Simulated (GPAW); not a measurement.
# GaP (F-43m) in GPAW: further runs

The runs below take GaP through equation of state, band structure, with SCAN, optB88-vdW, revTPSS, PBEint.

Everything below comes from runs of GPAW 26.7.0. Logs are shortened: lines on timing, memory, paths and dates and some standing lists are left out, and cuts for length are marked. The log counts tension as positive stress, the text compression.

**Experimental background.**

“Phosphorous dimerization in GaP at high pressure”, 2017, arxiv:1709.06667 reports, for a bulk crystal of GaP: bulk modulus 87.5 ± 0.6 GPa.

“Stacking defects in GaP nanowires: Electronic structure and optical properties”, 2018, arxiv:1810.01194 quotes, for a bulk crystal of GaP at 10 K: band gap 2.34 eV (indirect).

How close the calculation comes is told below.

**1. Starting point**

Symmetry: F-43m, No. 216, cubic system. The conventional cell has a = 5.451 Å, b = 5.451 Å, c = 5.451 Å, α = 90.00°, β = 90.00°, γ = 90.00°. Around Ga (site symmetry -43m) lie 4 P at 2.36 Å. Around P (site symmetry -43m) lie 4 Ga at 2.36 Å.

**2. Equation of state, SCAN**

File run.py:

```python
from ase import Atoms
from ase.eos import EquationOfState
from ase.io import Trajectory
from ase.units import GPa
from gpaw import GPAW, PW

atoms = Atoms(['Ga', 'P'],
              cell=[[0.0, 2.72525, 2.72525],
                    [2.72525, 0.0, 2.72525],
                    [2.72525, 2.72525, 0.0]],
              scaled_positions=[[0.0, 0.0, 0.0],
                                [0.75, 0.75, 0.75]],
              pbc=True)

traj = Trajectory('eos.traj', 'w')
volumes, energies = [], []
for x in [0.94, 0.96, 0.98, 1.0, 1.02, 1.04, 1.06]:
    a = atoms.copy()
    a.set_cell(atoms.cell * x**(1 / 3), scale_atoms=True)
    calc = GPAW(mode=PW(600),
                xc='MGGA_X_SCAN+MGGA_C_SCAN',
                kpts={'size': (8, 8, 8), 'gamma': True},
                occupations={'name': 'fermi-dirac', 'width': 0.05},
                nbands=11,
                convergence={'density': 1e-05, 'energy': 1e-05},
                maxiter=150,
                txt=f'eos-{x:.2f}.txt')
    a.calc = calc
    energies.append(a.get_potential_energy(force_consistent=True))
    volumes.append(a.get_volume())
    p = -a.get_stress()[:3].mean() / GPa
    calc.write(f'eos-{x:.2f}.gpw')
    traj.write(a)
    print(f'{x:.2f} {volumes[-1]:10.4f} A^3 {energies[-1]:14.6f} eV {p:9.3f} GPa', flush=True)

v0, e0, B = EquationOfState(volumes, energies, eos='birchmurnaghan').fit()
print(f'V0 = {v0:.4f} A^3, E0 = {e0:.6f} eV, B0 = {B / GPa:.2f} GPa')
```

Potentials or basis: GPAW PAW data sets (gpaw-data 1.2.1), pw.

Command:

```
$ OMP_NUM_THREADS=1 python run.py
```

Log:

```text
__  _  _
 | _ |_)|_||  |
 |__||  | ||/\| - 26.7.0

Input parameters:
  mode=PW(ecut=600.0),
  convergence={'density': 1e-05, 'energy': 1e-05},
  kpts=MonkhorstPack(size=(8, 8, 8), gamma=True),
  maxiter=150,
  nbands=11,
  occupations=Occupations(name='fermi-dirac', width=0.05),
  xc=XC(name='MGGA_X_SCAN+MGGA_C_SCAN')

Diagonalizing LCAO Hamiltonian
Converting LCAO to pw mode

                    P

       Ga

Atoms  # Å, Bohr magnetons
|   | symbol |        x |        y |        z |    initial magnetic moments |
|---|--------|----------|----------|----------|-----------------------------|
| 0 |     Ga | 0.000000 | 0.000000 | 0.000000 | ( 0.0000,  0.0000,  0.0000) |
| 1 |      P | 4.032627 | 4.032627 | 4.032627 | ( 0.0000,  0.0000,  0.0000) |

Unit cell  # Å
| periodic |        x |        y |        z |  lengths |    angles |
|----------|----------|----------|----------|----------|-----------|
|      yes | 0.000000 | 2.688418 | 2.688418 | 3.801997 | 60.000000 |
|      yes | 2.688418 | 0.000000 | 2.688418 | 3.801997 | 60.000000 |
|      yes | 2.688418 | 2.688418 | 0.000000 | 3.801997 | 60.000000 |

Number of symmetries: 24
Symmetry operations  # r_c * U_cc + t_c -> r_c
|    | kind |            matrix            |
|----|------|------------------------------|
|  0 |  E   |  1, 0, 0,  0, 1, 0,  0, 0, 1 |
|  1 |  σ   |  1, 0, 0,  0, 0, 1,  0, 1, 0 |
|  2 |  σ   |  1, 0,-1,  0, 1,-1,  0, 0,-1 |
|  3 |  C3  |  1, 0,-1,  0, 0,-1,  0, 1,-1 |
|  4 |  C3  |  1,-1, 0,  0,-1, 1,  0,-1, 0 |
|  5 |  σ   |  1,-1, 0,  0,-1, 0,  0,-1, 1 |
|  6 |  σ   |  0, 1, 0,  1, 0, 0,  0, 0, 1 |
|  7 |  C3  |  0, 1, 0,  0, 0, 1,  1, 0, 0 |
|  8 |  C2  |  0, 1,-1,  1, 0,-1,  0, 0,-1 |
|  9 |  S4  |  0, 1,-1,  0, 0,-1,  1, 0,-1 |
| 10 |  C3  |  0, 0, 1,  1, 0, 0,  0, 1, 0 |
| 11 |  σ   |  0, 0, 1,  0, 1, 0,  1, 0, 0 |
| 12 |  S4  |  0, 0,-1,  1, 0,-1,  0, 1,-1 |
| 13 |  C3  |  0, 0,-1,  0, 1,-1,  1, 0,-1 |
| 14 |  S4  |  0,-1, 1,  1,-1, 0,  0,-1, 0 |
| 15 |  C2  |  0,-1, 1,  0,-1, 0,  1,-1, 0 |
| 16 |  C3  |  0,-1, 0,  1,-1, 0,  0,-1, 1 |
| 17 |  S4  |  0,-1, 0,  0,-1, 1,  1,-1, 0 |
| 18 |  S4  | -1, 1, 0, -1, 0, 1, -1, 0, 0 |
| 19 |  C3  | -1, 1, 0, -1, 0, 0, -1, 0, 1 |
| 20 |  C3  | -1, 0, 1, -1, 1, 0, -1, 0, 0 |
| 21 |  S4  | -1, 0, 1, -1, 0, 0, -1, 1, 0 |
| 22 |  σ   | -1, 0, 0, -1, 1, 0, -1, 0, 1 |
| 23 |  C2  | -1, 0, 0, -1, 0, 1, -1, 1, 0 |

BZ-sampling:
  Number of BZ points: 512
  Number of IBZ points: 29

  Monkhorst-Pack size: [8, 8, 8]
  Monkhorst-Pack shift: [0.0625, 0.0625, 0.0625]

K-points  # in reciprocal-cell coordinates
|     |                                coordinates |     weight |
|-----|--------------------------------------------|------------|
|   0 | (  0.00000000,   0.00000000,   0.00000000) | 0.00195312 |
|   1 | (  0.12500000,   0.12500000,   0.00000000) | 0.01171875 |
|   2 | (  0.12500000,   0.12500000,   0.12500000) | 0.01562500 |
|   3 | (  0.25000000,   0.12500000,   0.12500000) | 0.02343750 |
|   4 | (  0.25000000,   0.25000000,   0.00000000) | 0.01171875 |
|   5 | (  0.25000000,   0.25000000,   0.12500000) | 0.04687500 |
|   6 | (  0.25000000,   0.25000000,   0.25000000) | 0.01562500 |
|   7 | (  0.37500000,   0.25000000,  -0.37500000) | 0.04687500 |
|   8 | (  0.37500000,   0.25000000,   0.12500000) | 0.04687500 |
|   9 | (  0.37500000,   0.25000000,   0.25000000) | 0.04687500 |
| ... |                                            |            |
|  28 | (  0.50000000,   0.50000000,   0.50000000) | 0.00781250 |

Plane wave coefficients: 1316
Cutoff: 600.0 eV

Spin-components: 1 (collinear spins)
Bands:           11
Projectors:      10
Spin-degeneracy: 2
Datatype:        complex128

Parallelization:
  kpt:    1
  domain: 1
  band:   1

Density:
  Valence electrons: 8.0
  Components: 1
  Grid points: [24 24 24]
  Charge: 0.0  # |e|

Potential:
  Grid points: [24 24 24]

species:
  Ga:
    name:    Gallium
    Z:       31.0
    valence: 3
    core:    28
    charge:  0.0  # [|e|]
    compensation charges:
      type: gauss
      rc: 0.37  # [Å]
      lmax: 2
    cutoffs:
      filter: 2.06  # [Å]
      core: 4.17  # [Å]
    projectors
    | kind |    occ | energy [eV] | rcut [Å] |
    |------|--------|-------------|----------|
    |   4s |  2.000 |      -8.945 |    1.164 |
    |   4p |  1.000 |      -2.580 |    1.164 |
    |    s |        |      18.266 |    1.164 |
    |    p |        |      24.631 |    1.164 |
    |    d |        |       0.000 |    1.164 |

    Using partial waves for Ga as LCAO basis

  P:
    name:    Phosphorus
    Z:       15.0
    valence: 5
    core:    10
    charge:  0.0  # [|e|]
    compensation charges:
      type: gauss
      rc: 0.30  # [Å]
      lmax: 2
    cutoffs:
      filter: 1.69  # [Å]
      core: 1.81  # [Å]
    projectors
    | kind |    occ | energy [eV] | rcut [Å] |
    |------|--------|-------------|----------|
    |   3s |  2.000 |     -13.968 |    0.953 |
    |   3p |  3.000 |      -5.506 |    0.953 |
    |    s |        |      13.244 |    0.953 |
    |    p |        |      21.705 |    0.953 |
    |    d |        |       0.000 |    0.953 |

    Using partial waves for P as LCAO basis

Reference energy: -62187.585188  # eV

eigensolver:
  PPCG
  Converge bands: occupied
  niter=2

density mixing:
  MSR1-Mixer
  Pratt-step length: 0.05
  Maximum mixing coefficient: 0.75
  Old densities: 10
  SVD Regularization: 0.005
  Good broyden scale: 1.0
  Trust region scale: 1.0
  Backstep threshold: 4.0
  History deletion threshold: 6.0
  Fourier metric: weight=20.0, sigma=0.015

occupation numbers:
  Fermi-Dirac:
    width: 0.0500  # eV

poisson solver:
  ecut: 4800.0  # eV

xc functional:
  name: MGGA_X_SCAN+MGGA_C_SCAN with 2 nearest neighbor stencil

convergence criteria:
[... 6 lines left out ...]
|iter     | |      energy | eigst |  dens |
|---------|-|-------------|-------|-------|
|iter:   1| |  -27.247536 | -0.21 |       |
|iter:   2| |  -26.238291 | -1.57 | -0.88 |
|iter:   3| |  -26.240791 | -1.56 | -0.89 |
|iter:   4| |  -26.263666 | -2.63 | -1.54 |
|iter:   5| |  -26.269318 | -3.66 | -1.93 |
|iter:   6| |  -26.270256 | -4.06 | -2.37 |
|iter:   7| |  -26.270251 | -6.20 | -3.32 |
|iter:   8| |  -26.270251c| -7.04 | -3.81 |
|iter:   9| |  -26.270251c| -8.56c| -4.57 |
|iter:  10| |  -26.270251c| -8.76c| -5.17c|

Converged in 10 steps
Energy contributions relative to reference atoms: (reference = -62187.585188)

Energy contributions:
  Kinetic:          27.939577
  Coulomb:         -23.944340
  Zero:             -0.034025
  External:          0.000000
  Xc:              -30.231464
  Entropy:          -0.000000
  Spinorbit:         0.000000
  ----------------------------
  Free energy:     -26.270251
  Extrapolated:    -26.270251

dipole moment: (-10.600085, -10.600085, -10.600085)  # |e|*Ang

Fermi level: 6.042
Eigenvalues  # (at kpt = [0.000, 0.000, 0.000])
| band index |      eig [eV] | occ [0-2] |
|------------|---------------|-----------|
|          0 |        -8.169 |     2.000 |
|          1 |         5.161 |     2.000 |
|          2 |         5.161 |     2.000 |
|          3 |         5.161 |     2.000 |
|          4 |         7.875 |     0.000 |
|          5 |         9.358 |     0.000 |
|          6 |         9.358 |     0.000 |
|          7 |         9.358 |     0.000 |
|          8 |        14.841 |     0.000 |
|          9 |        15.386 |     0.000 |
|         10 |        15.386 |     0.000 |

Gap: 1.842 eV
Transition (v -> c):
  (s=0, k=0, n=3, [0.00, 0.00, 0.00]) -> (s=0, k=24, n=4, [0.50, 0.50, 0.00])
Direct/indirect transitions are different
Direct gap: 2.714 eV
Transition at: (s=0, k=0, n=3, [0.00, 0.00, 0.00])

Stress tensor  # eV/Ang^3
|         x |         y |         z |
|-----------|-----------|-----------|
| -0.035369 |  0.000000 |  0.000000 |
|  0.000000 | -0.035369 |  0.000000 |
|  0.000000 |  0.000000 | -0.035369 |

# Writing to eos-0.96.gpw (mode='')
```

eos-0.94.txt:

```text
SCF iterations
|iter     | |      energy | eigst |  dens |
|---------|-|-------------|-------|-------|
|iter:   1| |  -27.203847 | -0.20 |       |
|iter:   2| |  -26.204099 | -1.57 | -0.88 |
|iter:   3| |  -26.206351 | -1.55 | -0.89 |
|iter:   4| |  -26.229011 | -2.69 | -1.56 |
|iter:   5| |  -26.234372 | -3.64 | -1.95 |
[... 41 lines left out ...]
  (s=0, k=0, n=3, [0.00, 0.00, 0.00]) -> (s=0, k=24, n=4, [0.50, 0.50, 0.00])
Direct/indirect transitions are different
Direct gap: 2.910 eV
Transition at: (s=0, k=0, n=3, [0.00, 0.00, 0.00])

Stress tensor  # eV/Ang^3
|         x |         y |         z |
|-----------|-----------|-----------|
| -0.051381 | -0.000000 |  0.000000 |
| -0.000000 | -0.051381 | -0.000000 |
|  0.000000 | -0.000000 | -0.051381 |

# Writing to eos-0.94.gpw (mode='')
```

Wall time 4.4 min (1 thread of Arm Neoverse V1, shared host); peak memory 0.48 GiB.

Results:

```yaml
Equilibrium_volume: "20.52 Å³/atom (rough: see the caveat)"
Bulk_modulus: 92 GPa (rough)
```

Energy against volume, from the lowest point:
```csv
volume (Å³/atom),energy (meV/atom)
19.026,35.85
19.431,18.27
19.836,6.85
20.240,0.97
20.645,0.00
21.050,3.47
21.455,10.91
```

Caveat: the data sets keep Ga 3d, Li 1s and Be 1s frozen, and some such compounds lay over 1.5 % in volume off other programs; the PAW data sets were made with another functional, which shifts forces and pressure a little.

**3. Equation of state, optB88-vdW**

File run.py:

```python
from ase.eos import EquationOfState
from ase.io import Trajectory, read
from ase.units import GPa
from gpaw import GPAW, PW

atoms = read('POSCAR')

traj = Trajectory('eos.traj', 'w')
volumes, energies = [], []
for x in [0.94, 0.96, 0.98, 1.0, 1.02, 1.04, 1.06]:
    a = atoms.copy()
    a.set_cell(atoms.cell * x**(1 / 3), scale_atoms=True)
    calc = GPAW(mode=PW(600),
                xc={'name': 'optB88-vdW', 'backend': 'libvdwxc'},
                kpts={'size': (8, 8, 8), 'gamma': True},
                occupations={'name': 'fermi-dirac', 'width': 0.05},
                nbands=11,
                convergence={'density': 1e-05, 'energy': 1e-05},
                maxiter=150,
                legacy_gpaw=True,
                txt=f'eos-{x:.2f}.txt')
    a.calc = calc
    energies.append(a.get_potential_energy(force_consistent=True))
    volumes.append(a.get_volume())
    calc.write(f'eos-{x:.2f}.gpw')
    traj.write(a)
    print(f'{x:.2f} {volumes[-1]:10.4f} A^3 {energies[-1]:14.6f} eV', flush=True)

v0, e0, B = EquationOfState(volumes, energies, eos='birchmurnaghan').fit()
print(f'V0 = {v0:.4f} A^3, E0 = {e0:.6f} eV, B0 = {B / GPa:.2f} GPa')
```

File POSCAR:

```
GaP
1.0
    0.0000000000      2.7252500000      2.7252500000
    2.7252500000      0.0000000000      2.7252500000
    2.7252500000      2.7252500000      0.0000000000
Ga P
1 1
Direct
    0.0000000000      0.0000000000      0.0000000000
    0.7500000000      0.7500000000      0.7500000000
```

Potentials or basis: GPAW PAW data sets (gpaw-data 1.2.1), pw.

Command:

```
$ OMP_NUM_THREADS=1 python run.py
```

It took 78 s on 1 thread of Arm Neoverse V1, shared host; peak memory 0.19 GiB.

The run converged. Its results:

```
Equilibrium volume                      : 21.36 Å³/atom
Bulk modulus                            : 80 GPa
Pressure derivative of the bulk modulus : 4.2
```

Energy against volume, from the lowest point:
```
volume (Å³/atom)  energy (meV/atom)
          19.026              77.71
          19.431              51.16
          19.836              30.77
          20.240              15.94
          20.645               6.21
          21.050               1.05
          21.455               0.00
```

Caveat: the data sets keep Ga 3d, Li 1s and Be 1s frozen, and some such compounds lay over 1.5 % in volume off other programs; the PAW data sets were made with another functional, which shifts forces and pressure a little.

**4. Equation of state, revTPSS**

Edit run.py of step 3 so:

```diff
@@ -5,3 +5,3 @@
 
-atoms = read('POSCAR')
+atoms = read('GaP.cif')
 
@@ -13,3 +13,3 @@
     calc = GPAW(mode=PW(600),
-                xc={'name': 'optB88-vdW', 'backend': 'libvdwxc'},
+                xc='MGGA_X_REVTPSS+MGGA_C_REVTPSS',
                 kpts={'size': (8, 8, 8), 'gamma': True},
@@ -18,4 +18,4 @@
                 convergence={'density': 1e-05, 'energy': 1e-05},
+                eigensolver='davidson',
                 maxiter=150,
-                legacy_gpaw=True,
                 txt=f'eos-{x:.2f}.txt')
@@ -24,5 +24,6 @@
     volumes.append(a.get_volume())
+    p = -a.get_stress()[:3].mean() / GPa
     calc.write(f'eos-{x:.2f}.gpw')
     traj.write(a)
-    print(f'{x:.2f} {volumes[-1]:10.4f} A^3 {energies[-1]:14.6f} eV', flush=True)
+    print(f'{x:.2f} {volumes[-1]:10.4f} A^3 {energies[-1]:14.6f} eV {p:9.3f} GPa', flush=True)
```

File GaP.cif:

```cif
data_GaP
_cell_length_a 3.85408551
_cell_length_b 3.85408551
_cell_length_c 3.85408551
_cell_angle_alpha 60.00000000
_cell_angle_beta 60.00000000
_cell_angle_gamma 60.00000000
_space_group_name_H-M_alt 'P1'
_space_group_name_Hall 'P 1'
_space_group_IT_number 1
loop_
_space_group_symop_operation_xyz
'x,y,z'
loop_
_atom_site_label
_atom_site_type_symbol
_atom_site_symmetry_multiplicity
_atom_site_Wyckoff_symbol
_atom_site_fract_x
_atom_site_fract_y
_atom_site_fract_z
_atom_site_occupancy
Ga1 Ga 1 a 0.0000000000 0.0000000000 0.0000000000 1
P1 P 1 a 0.7500000000 0.7500000000 0.7500000000 1
```

Command:

```
$ OMP_NUM_THREADS=1 python run.py
```

It took 6.8 min on 1 thread of Arm Neoverse V1, shared host; peak memory 0.54 GiB.

The run converged. Its results:

- Equilibrium volume: 20.89 Å³/atom (rough: see the caveat)
- Bulk modulus: 84 GPa (rough)

Energy against volume, from the lowest point:
```
volume (Å³/atom)  energy (meV/atom)
          19.026              51.47
          19.431              30.24
          19.836              15.06
          20.240               5.32
          20.645               0.47
          21.050               0.00
          21.455               3.47
```

Caveat: the data sets keep Ga 3d, Li 1s and Be 1s frozen, and some such compounds lay over 1.5 % in volume off other programs; the PAW data sets were made with another functional, which shifts forces and pressure a little.

**5. Band structure, PBEint, spin-orbit coupling, no magnetisation**

File run.py:

```python
import numpy as np
from ase import Atoms
from ase.dft.bandgap import bandgap
from ase.io import write
from ase.units import GPa
from gpaw import GPAW, PW, setup_paths
from gpaw.spinorbit import soc_eigenstates

setup_paths.insert(0, '.')

atoms = Atoms(['Ga', 'P'],
              cell=[[0.0, 2.72525, 2.72525],
                    [2.72525, 0.0, 2.72525],
                    [2.72525, 2.72525, 0.0]],
              scaled_positions=[[0.0, 0.0, 0.0],
                                [0.75, 0.75, 0.75]],
              pbc=True)

calc = GPAW(mode=PW(600),
            xc='GGA_X_PBEINT+GGA_C_PBEINT',
            kpts={'size': (8, 8, 8), 'gamma': True},
            occupations={'name': 'fermi-dirac', 'width': 0.05},
            nbands=11,
            convergence={'density': 1e-05, 'energy': 1e-05},
            maxiter=150,
            txt='gpaw.txt')
atoms.calc = calc
energy = atoms.get_potential_energy()
forces = atoms.get_forces()
stress = atoms.get_stress()
calc.write('gs.gpw')
write('result.traj', atoms)
print(f'Energy: {energy:.6f} eV')
print('Forces (eV/A):')
print(forces.round(4))
print('Stress (GPa):', (stress / GPa).round(3))
print('Fermi level:', round(calc.get_fermi_level(), 4), 'eV')
print(f'Gap: {bandgap(calc)[0]:.4f} eV, direct: {bandgap(calc, direct=True)[0]:.4f} eV')

path = atoms.cell.bandpath('GXWKGLUWLK,UX', npoints=100, eps=1e-4)
bs_calc = calc.fixed_density(kpts=path, symmetry='off', nbands=21,
                             convergence={'bands': 'CBM+6.0', 'eigenstates': 1e-6}, txt='bands.txt')
bs = bs_calc.band_structure()
bs.write('bs.json')
print(f'Gap on the path: {bandgap(bs_calc)[0]:.4f} eV')

soc = soc_eigenstates(bs_calc, theta=0, phi=0)
np.savetxt('soc_bands.dat', soc.eigenvalues(), fmt='%.4f')
mesh = soc_eigenstates('gs.gpw', theta=0, phi=0)
np.savetxt('soc_mesh.dat', mesh.eigenvalues(), fmt='%.4f')
print('Fermi level with spin-orbit coupling:', round(mesh.fermi_level, 4), 'eV')
```

Potentials or basis: PAW data sets generated in the run's folder for this functional, pw.

Command:

```
$ gpaw-setup -f GGA_X_PBEINT+GGA_C_PBEINT Ga P
$ OMP_NUM_THREADS=1 python run.py
```

Wall time 39 s (1 thread of Arm Neoverse V1, shared host); peak memory 0.26 GiB.

It converged, with:

* Free energy: -9.5039 eV
* Pressure: 2.6 GPa
* Band gap on the k mesh: 1.53 eV, indirect (least direct gap 1.86 eV)
* Band gap along the path: 1.49 eV, indirect (least direct gap 1.86 eV)

Levels at the corners of the path, in eV from the valence-band top:
| point | band 6 | band 7 | band 8 | band 9 | band 10 | band 11 |
| --- | --- | --- | --- | --- | --- | --- |
| Γ | 0.00 | 0.00 | 0.00 | 1.86 | 1.86 | 3.74 |
| X | -2.73 | -2.71 | -2.71 | 1.53 | 1.53 | 1.75 |
| W | -3.65 | -3.50 | -3.45 | 4.62 | 4.62 | 4.87 |
| K | -4.00 | -2.29 | -2.29 | 2.10 | 2.10 | 4.75 |
| Γ | 0.00 | 0.00 | 0.00 | 1.86 | 1.86 | 3.74 |
| L | -1.19 | -1.11 | -1.11 | 1.66 | 1.66 | 4.63 |
| U | -4.00 | -2.29 | -2.29 | 2.10 | 2.10 | 4.75 |
| W | -3.65 | -3.50 | -3.45 | 4.62 | 4.62 | 4.87 |
| L | -1.19 | -1.11 | -1.11 | 1.66 | 1.66 | 4.63 |
| K | -4.00 | -2.29 | -2.29 | 2.10 | 2.10 | 4.75 |
| U | -4.00 | -2.29 | -2.29 | 2.10 | 2.10 | 4.75 |
| X | -2.73 | -2.71 | -2.71 | 1.53 | 1.53 | 1.75 |

Caveat: the data sets keep Ga 3d, Li 1s and Be 1s frozen, and some such compounds lay over 1.5 % in volume off other programs; spin-orbit coupling was added after a scalar SCF, so levels and gaps hold it while energy, forces, pressure and moments don't; this program's spin-orbit splittings come out too wide for heavy elements.

**6. How close it comes**

Step 3. A measured bulk modulus of GaP is 87.5 GPa (“Phosphorous dimerization in GaP at high pressure”, 2017, arxiv:1709.06667); the calculated 80 GPa misses it by -8.2 %. The fit is for a static lattice scaled at fixed shape and fixed fractional positions.

Step 5. Against the measured gap of GaP, 2.34 eV (indirect; 10 K; quoted in “Stacking defects in GaP nanowires: Electronic structure and optical properties”, 2018, arxiv:1810.01194), the calculated 1.49 eV is off by -0.85 eV. The value is that of PBEint, without temperature or zero-point motion.
